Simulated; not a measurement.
Electric field gradients in LiCrO2

```
CELL_PARAMETERS angstrom
1.45050 0.83745 4.81037
-1.45050 0.83745 4.81037
0.00000 -1.67489 4.81037
ATOMIC_POSITIONS crystal
Li 0.00000 0.00000 0.00000
Cr 0.50000 0.50000 0.50000
O 0.24160 0.24160 0.24160
O 0.75840 0.75840 0.75840
```

Atom numbers follow the list: Li1, Cr2, O3, O4.

The geometry is COD entry 1532839, unchecked; take it as a test cell.

Semilocal functionals without U often leave such compounds metallic or with too small a gap, and the real magnetic order may differ.

The magnetic state is the one reached from the start moments; no search over orders was made, so it needn't be the ground state.

Method: DFT, PBE, PAW with the program's default frozen-core files, scalar-relativistic.

For PAW: a Γ-centred 16×16×16 k mesh, Fermi–Dirac smearing of 0.05 eV, cutoff 420 eV, spin-polarised from start moments Cr2 3 μB, ending with a cell moment of 3.00 μB.

Vzz is the principal value of largest size of the traceless field-gradient tensor, in 10²¹ V/m², and η = (Vxx − Vyy)/Vzz with |Vzz| ≥ |Vyy| ≥ |Vxx|.

**Question.** Give the field gradient at each independent site.

**Answer.** 
```tsv
site	site symmetry	Vzz (η), PAW
Li1	-3m	0.01 (η = 0.00)
Cr2	-3m	1.15 (η = 0.00)
O3	3m	-1.10 (η = 0.00)
```

**Question.** Taking Q(Cr-53) = -0.15 b, what quadrupole coupling constant follows at Cr2 from PAW?

**Answer.** Cq = eQVzz/h = 24.180 MHz × -0.15 × (1.15) = -4.17 MHz.

**Question.** Taking Q(O-17) = -0.0256 b, what quadrupole coupling constant follows at O3 from PAW?

**Answer.** Cq = eQVzz/h = 24.180 MHz × -0.0256 × (-1.10) = 0.681 MHz.

The run behind this (4 atoms in its input) took 1.7 min (wall time) on one thread (processor not recorded). The program was a development build.
